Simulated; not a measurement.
SiRu:

```
CELL_PARAMETERS angstrom
2.91612 0.00000 0.00000
0.00000 2.91612 0.00000
0.00000 0.00000 2.91612
ATOMIC_POSITIONS crystal
Ru 0.00000 0.00000 0.00000
Si 0.50000 0.50000 0.50000
```

The cell comes from a database or a generator and needn't be the stable form of this composition.

Base run:

| Item | Value |
| --- | --- |
| Program | unnamed code |
| Functional | LDA |
| Potentials or basis | all-electron LAPW, scalar-relativistic |
| Cutoff | 250 eV |
| Density cutoff | 1000 eV |
| Basis error allowed | 0.001 eV/atom |
| k mesh | 9 × 9 × 9 |
| Occupations | fermi-dirac, width 0.05 eV |
| Spin | no spin polarisation |

Its results: pressure -6.1 GPa.

Q: The run is repeated on the same cell with these changes: functional from LDA to PBEsol. What comes out?

A: Pressure -1.4 GPa.

PBEsol binds less tightly than LDA, so the same cell stands under more pressure.

Not every run made on this cell is shown here.

Wall times with 2 atoms in the input: LDA band structure, 21 s; PBEsol band structure, 24 s. They ran on one thread of Intel Xeon at 2.5 GHz (Skylake/Cascade Lake). This isn't a like-for-like benchmark. The hosts were shared, so the times are rough. The program was a development build.
